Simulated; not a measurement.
# YAu: what symmetry allows forces and stress to be

```
Y Au
1.0
     3.69421   -0.01552    0.00000
    -0.01552    3.73453    0.00000
     0.00000    0.00000    3.76069
Y Au
1 1
Cartesian
  1.8393 1.8595 1.7747
  0.0000 0.0000 0.1057
```

Theory: DFT PBE, scalar-relativistic, plane waves, PAW.

Settings: cutoff 420 eV, Γ-centred mesh 10×10×10 on the computed 2-atom cell, Gaussian smearing of 0.10 eV; no spin polarisation.

This distorted cell has space group P2, with 2 operations.

**Question.** Without a calculation: in which directions can each atom feel a force?

**Answer.** A force must be left unchanged by every operation that keeps its atom in place, so it lies in the space that those operations leave fixed. Atoms that the group maps onto each other feel forces of one size.
| atom | site symmetry | operations at the site | equivalent to atom | allowed force (Cartesian) |
| --- | --- | --- | --- | --- |
| Y1 | 2 | 2 | 1 | along (0.00, 0.00, 1.00) |
| Au2 | 2 | 2 | 2 | along (0.00, 0.00, 1.00) |

That leaves 2 independent force components of 6, tied by 1 condition that the forces sum to zero, so 1 remains. A relaxation in this cell that keeps the symmetry moves the atoms in these directions alone.

**Question.** And the stress tensor?

**Answer.** It must be invariant under the point group, which leaves 4 independent components: yz, xz vanish.

**Question.** Do the computed values obey this?

**Answer.** Yes. Forces (eV/Å):
```
Y1   0.000  0.000  0.194
Au2  0.000  0.000 -0.195
```

Stress (GPa, compression positive, xx yy zz yz xz xy): -5.53 -6.31 -6.78 0.00 0.00 0.20. The program imposes the same operations on density, forces and stress, so this confirms the analysis and is no independent test of the calculation.

Spin–orbit coupling is left out, which can shift energies with elements as heavy as these.

Cost: the PBE single point behind this (2 atoms in its input) took 13 s on one thread (processor not recorded). The program was a development build.
